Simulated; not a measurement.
Runs of the program on TiTeSe. The structure is trigonal, space group P3m1 (No. 156). Conventional cell: a = 3.685 Å, b = 3.685 Å, c = 6.635 Å, α = 90.00°, β = 90.00°, γ = 120.00°. Around Te (site symmetry 3m) lie 3 Ti at 2.79 Å. Se (site symmetry 3m) is surrounded by 3 Ti at 2.54 Å. Ti (site symmetry 3m) has 3 Se at 2.54 Å and 3 Te at 2.79 Å as nearest neighbours. The cell comes from a database or a generator and needn't be the stable form of this composition.

```tsv
task	potentials or basis	k mesh	cutoff (eV)	smearing	basis error allowed	mesh quality	gap on the mesh (eV)	pressure (GPa)	largest force (eV/Å)
band structure	all-electron PAW datasets made for the crystal	8 × 8 × 4	320	fermi-dirac 0.05 eV	-	not flagged	-	-2.7	0.10
band structure	all-electron LAPW, inner shells corrected to Dirac's equation	8 × 8 × 4	248	fermi-dirac 0.05 eV	0.002 eV/atom	not flagged	-	-2.7	0.10
band structure	all-electron LAPW, non-relativistic	8 × 8 × 4	248	fermi-dirac 0.05 eV	0.002 eV/atom	not flagged	-	-2.2	0.15
band structure	all-electron LAPW, scalar-relativistic	8 × 8 × 4	248	fermi-dirac 0.05 eV	0.002 eV/atom	not flagged	-	-2.7	0.10
single point	all-electron LAPW, scalar-relativistic	5 × 5 × 2	248	fermi-dirac 0.03 eV	0.002 eV/atom	coarse	none	-2.6	0.14
elastic constants	all-electron LAPW, scalar-relativistic	6 × 6 × 3	267	fermi-dirac 0.05 eV	0.002 eV/atom	coarse	none	-2.6	(a)
phonons	all-electron LAPW, scalar-relativistic	8 × 8 × 4	267	fermi-dirac 0.05 eV	0.002 eV/atom	not flagged	none	-	0.10
density of states	all-electron PAW datasets made for the crystal	8 × 8 × 4	320	fermi-dirac 0.05 eV	-	not flagged	none	-2.7	0.10
```

Alike in all rows: level PBEsol; no spin polarisation; cell as given.

Task: Estimate the missing entries.

Result: (a) 0.11.

Caveats: some runs use coarse meshes; this functional lacks dispersion, which binds the layers, so the pressure and a relaxed spacing across them are unreliable; spin-orbit coupling is left out, which moves the levels of the heavy elements (some runs); the k mesh is thin for a metal, which can move the energy by tens of meV per atom (some runs); a metal's response needs a denser mesh (some runs); relativity is left out, which matters for the heavier elements (some runs); elastic constants of metals need much finer meshes, so these are rough (some runs); the program warned that the printed levels may be off, so bands, gaps and densities of states are rough (some runs).

A k mesh can miss the band edges, and the runs leave out spin-orbit coupling on Se, Te.

A gap of «none» marks a metal or a gap under the smearing width.

The runs don't all hold the same shells in valence.

Time and hardware: 8 timed runs behind this took 6.9 s to 4 min of wall time each (median 24 s), on 2 threads of Arm Neoverse V1. Among them: PBEsol single point (3 atoms), 6.9 s; PBEsol band structure (4 runs, 3 atoms), 24 to 33 s each; PBEsol elastic-constant run (3 atoms), 2 min; PBEsol phonon run, 4 min. Launch command: `dft run input.yaml --threads 2 --pin off --max-ram 8192MiB --backend cpu --events-out ev --progress --plain --runs-dir out`. Each time covers all that its run computed. The hosts were shared with other jobs. The program was a development build.
